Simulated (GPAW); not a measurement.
# BaO: dielectric tensor with PBE

BaO:

```
Ba O
1.0
     0.00000    2.69386    2.69386
     2.69386    0.00000    2.69386
     2.69386    2.69386    0.00000
Ba O
1 1
Direct
  0.00000 0.00000 0.00000
  0.50000 0.50000 0.50000
```

| Property | Result |
| --- | --- |
| Program | GPAW 26.7.0 |
| Task | dielectric tensor |
| Functional | PBE |
| Potentials or basis | GPAW PAW data sets (gpaw-data 1.2.1) |
| Cutoff | 600 eV |
| Basis | pw |
| k mesh | 7 × 7 × 7 |
| Occupations | fermi-dirac, width 0.001 eV |
| Spin | no spin polarisation |
| Response ecut | 80 eV |
| Maxiter | 150 |
| Response k mesh | 19 × 19 × 19 |
| Response bands | 28 |
| Kernels | ["RPA"] |
| Coarser k mesh | 19 × 19 × 19 |

| Item | Value |
| --- | --- |
| Band gap on the k mesh | 1.83 eV, indirect (least direct gap 2.04 eV) |
| Electronic dielectric tensor (diagonal) | 4.12 |

Electronic dielectric tensor:
```
4.12 0.00 0.00
0.00 4.12 0.00
0.00 0.00 4.12
```

Wall time 3.2 min on 1 thread of Arm Neoverse V2 (shared host), peak memory 0.52 GiB.

Caveat: the long-wavelength limit can be off by a per cent or two; spin-orbit coupling is left out, which moves the levels of the heavy elements; an odd mesh through Γ misses points on the zone boundary, where band edges often lie.
